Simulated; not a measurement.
Input for the program (plane-wave DFT, PAW):

```yaml
crystal:
  lattice:
    - [4.1608356803, 0.0, 0.0]
    - [0.0, 4.3280744828, 0.0]
    - [0.0, 0.0, 24.9952598709]
  atoms:
    - { symbol: C, position: [0.9371983404, 0.1666666667, 0.3000568923] }
    - { symbol: C, position: [0.4371983404, 0.8333333333, 0.3000568923] }
    - { symbol: C, position: [0.5628016596, 0.1666666667, 0.3000568923] }
    - { symbol: C, position: [0.0628016596, 0.8333333333, 0.3000568923] }
    - { symbol: C, position: [0.9371983404, 0.6666666667, 0.3500426693] }
    - { symbol: C, position: [0.4371983404, 0.3333333333, 0.3500426693] }
    - { symbol: C, position: [0.5628016596, 0.6666666667, 0.3500426693] }
    - { symbol: C, position: [0.0628016596, 0.3333333333, 0.3500426693] }
    - { symbol: C, position: [0.9371983404, 0.1666666667, 0.4000284462] }
    - { symbol: C, position: [0.4371983404, 0.8333333333, 0.4000284462] }
    - { symbol: C, position: [0.5628016596, 0.1666666667, 0.4000284462] }
    - { symbol: C, position: [0.0628016596, 0.8333333333, 0.4000284462] }
    - { symbol: C, position: [0.9371983404, 0.6666666667, 0.4500142231] }
    - { symbol: C, position: [0.4371983404, 0.3333333333, 0.4500142231] }
    - { symbol: C, position: [0.5628016596, 0.6666666667, 0.4500142231] }
    - { symbol: C, position: [0.0628016596, 0.3333333333, 0.4500142231] }
    - { symbol: C, position: [0.9371983404, 0.1666666667, 0.5] }
    - { symbol: C, position: [0.4371983404, 0.8333333333, 0.5] }
    - { symbol: C, position: [0.5628016596, 0.1666666667, 0.5] }
    - { symbol: C, position: [0.0628016596, 0.8333333333, 0.5] }
    - { symbol: C, position: [0.9371983404, 0.6666666667, 0.5499857769] }
    - { symbol: C, position: [0.4371983404, 0.3333333333, 0.5499857769] }
    - { symbol: C, position: [0.5628016596, 0.6666666667, 0.5499857769] }
    - { symbol: C, position: [0.0628016596, 0.3333333333, 0.5499857769] }
    - { symbol: C, position: [0.9371983404, 0.1666666667, 0.5999715538] }
    - { symbol: C, position: [0.4371983404, 0.8333333333, 0.5999715538] }
    - { symbol: C, position: [0.5628016596, 0.1666666667, 0.5999715538] }
    - { symbol: C, position: [0.0628016596, 0.8333333333, 0.5999715538] }
    - { symbol: C, position: [0.9371983404, 0.6666666667, 0.6499573307] }
    - { symbol: C, position: [0.4371983404, 0.3333333333, 0.6499573307] }
    - { symbol: C, position: [0.5628016596, 0.6666666667, 0.6499573307] }
    - { symbol: C, position: [0.0628016596, 0.3333333333, 0.6499573307] }
    - { symbol: C, position: [0.9371983404, 0.1666666667, 0.6999431077] }
    - { symbol: C, position: [0.4371983404, 0.8333333333, 0.6999431077] }
    - { symbol: C, position: [0.5628016596, 0.1666666667, 0.6999431077] }
    - { symbol: C, position: [0.0628016596, 0.8333333333, 0.6999431077] }
basis:
  ecutwfc: 420
kpoints:
  mp_grid: { grid: [7, 6, 1] }
hamiltonian:
  xc: pbesol
scf:
  occupations: { method: gaussian, width: 0.05 }
  max_iter: 2
output:
  forces: true
  stress: true
  eigenvalues: true
efield:
  axis: 3
  dipole_correction: true
  ramp_width: 0.04
```

Command:
```bash
dft run input.yaml --threads 4 --pin off --max-ram 10240MiB --backend cpu --events-out ev --progress --plain --runs-dir out
```

The calculation used DFT PBEsol, scalar-relativistic, plane waves, PAW.

From the run's log, abridged (final results; tables in files aren't shown):

```
Error: did not converge after 2 iterations: dr2 = 4.57e-1 (threshold 1.00e-7), under the density mixer `msr1`, which `scf.mixing.algorithm: auto` chose by the deck's other keys (type `scf.mixing.algorithm: msr1` to keep it); raise `scf.max_iter`, which need not help a stalled SCF, or adjust the mixing (`scf.mixing`) or, under a smearing, its width (`scf.occupations.width`, in either direction: another width is another result); this SCF holds its density and magnetisation to the symmetry operations that it keeps, and cannot end on a state that breaks one of them: if the state sought breaks one, re-run with `crystal.symmetry.detect: false`, without `crystal.symmetry.time_reversal: true`, on a  ...
```

The calculation stopped without meeting its thresholds.

Time: 27 s on 4 threads of AMD EPYC 7R43 64-Core Processor (Zen 3), with other jobs on the host, peak memory 1.5 GiB.